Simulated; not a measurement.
Starting structure of a cell relaxation (symmetry kept):

```cif
data_structure
_symmetry_space_group_name_H-M 'C2/c'
_symmetry_Int_Tables_number 15
_cell_length_a 4.8479
_cell_length_b 4.4285
_cell_length_c 5.5881
_cell_angle_alpha 90.000
_cell_angle_beta 90.306
_cell_angle_gamma 90.000
_cell_volume 119.97
loop_
_atom_site_label
_atom_site_type_symbol
_atom_site_symmetry_multiplicity
_atom_site_Wyckoff_symbol
_atom_site_fract_x
_atom_site_fract_y
_atom_site_fract_z
_atom_site_occupancy
Ag1 Ag 4 c 0.25000 0.25000 0.00000 1
O1 O 4 e 0.50000 0.50120 0.25000 1
```

Method: DFT PBE, scalar-relativistic, plane waves, PAW.

Settings: cutoff 420 eV, Γ-centred mesh 14×14×8 on the computed 4-atom cell, Gaussian smearing of 0.10 eV; no spin polarisation.

Problem. What does it relax to?

Solution. The volume increases by 0.10 Å³/atom to 15.09 Å³/atom, and the energy falls by 1.8 meV/atom. Final structure:
```xyz
4
Lattice="2.3177 -2.3250 0.3189 2.3177 2.3250 0.3189 -0.7558 0.0000 5.4980" Properties=species:S:1:pos:R:3 pbc="T T T"
Ag    1.1588    1.1625    0.1595
Ag    0.7809   -1.1625    2.9084
O     2.1287   -2.3251    1.6934
O     1.7508    2.3251    4.4424
```

Spin polarisation was left out, and a magnetic state may lie lower.

Cost: 1 run of about 6.4 core-minutes, on Arm Neoverse V1 (shared hosts).